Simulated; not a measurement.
Crystal: ZnCu.

```
Zn Cu
1.0
     2.94500    0.00000    0.00000
     0.00000    2.94500    0.00000
     0.00000    0.00000    2.94500
Zn Cu
1 1
Direct
  0.50000 0.50000 0.50000
  0.00000 0.00000 0.00000
```

Base run:

```yaml
Program: an electronic-structure code
Functional: PBEsol
Potentials_or_basis: all-electron LAPW, scalar-relativistic
Cutoff: 295 eV
Density_cutoff: 1182 eV
Basis_error_allowed: 0.001 eV/atom
k_mesh: 9 × 9 × 9
Occupations: fermi-dirac, width 0.05 eV
Spin: no spin polarisation
```

Its results: pressure -4.5 GPa.

**Question.** After a change of settings the same cell gave: pressure 2.5 GPa. Which change was it?
A. functional from PBEsol to r2SCAN
B. functional from PBEsol to RPBE; occupations from fermi-dirac, width 0.05 eV to gaussian, width 0.02 eV
C. functional from PBEsol to PBE
D. functional from PBEsol to LDA

**Answer.** C.

PBE binds less tightly than PBEsol, so the same cell stands under more pressure.

Not every run made on this cell is shown here.

Time and hardware: 6 timed runs behind this (inputs of 2 atoms) took 11 to 14 s of wall time each (median 13 s), on one thread of various Arm Neoverse and Intel Xeon processors. The hosts were shared, and the program was a development build.
